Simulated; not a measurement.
P2W:

```
CELL_PARAMETERS angstrom
4.25000 -1.58400 0.00000
4.25000 1.58400 0.00000
-3.66134 0.00000 6.50659
ATOMIC_POSITIONS crystal
W 0.15820 0.15820 0.70650
W 0.84180 0.84180 0.29350
P 0.40120 0.40120 0.60320
P 0.59880 0.59880 0.39680
P 0.86200 0.86200 0.97590
P 0.13800 0.13800 0.02410
```

* Program: an electronic-structure code
* Task: single point
* Functional: PBEsol
* Potentials or basis: all-electron LAPW, scalar-relativistic
* Cutoff: 273 eV (chosen from the basis error)
* Basis error allowed: 0.001 eV/atom
* k mesh: 9 × 9 × 4
* Occupations: fermi-dirac, width 0.05 eV
* Spin: no spin polarisation

On this cell: pressure -2.5 GPa; largest force 0.162 eV/Å; band gap on the k mesh none (metal or under the smearing width).

The same run follows on a disturbed copy (atoms moved at random, drawn with an rms of 0.05 Å):

```
W P
1.0
     4.25000   -1.58400    0.00000
     4.25000    1.58400    0.00000
    -3.66134    0.00000    6.50659
W P
2 4
Direct
  0.15608 0.15410 0.71037
  0.83297 0.84523 0.29204
  0.41887 0.37633 0.60737
  0.60125 0.59774 0.40243
  0.87343 0.85596 0.97197
  0.14008 0.14489 0.02218
```

Task: What changes?

Result: The energy (extrapolated to zero smearing) moves by +14.6 meV/atom; pressure -2.0 GPa; largest force 1.155 eV/Å; band gap on the k mesh none (metal or under the smearing width).

Forces in eV/Å, atoms in the order of the input:
```
W    0.536 -0.440 -0.923
W    0.272 -0.443  0.493
P    0.095  0.528 -0.395
P   -0.077  0.137 -0.168
P   -0.259  0.253  0.466
P   -0.566 -0.035  0.527
```

Stress tensor (GPa, compression positive):
```
-2.72  0.26 -0.44
 0.26 -2.62 -0.25
-0.44 -0.25 -0.79
```

The runs don't all hold the same shells in valence.

Of two timed runs behind this (PBEsol single point; inputs of 6 atoms), the shorter needed 2.2 min of wall time and the longer 5.7 min, on 4 threads of Intel Xeon at 2.5 GHz (Skylake/Cascade Lake). Launch command: `dft run input.yaml --threads 4 --pin off --max-ram 12288MiB --backend cpu --events-out ev --progress --plain --runs-dir out`. The hosts were shared with other jobs. The program was a development build.
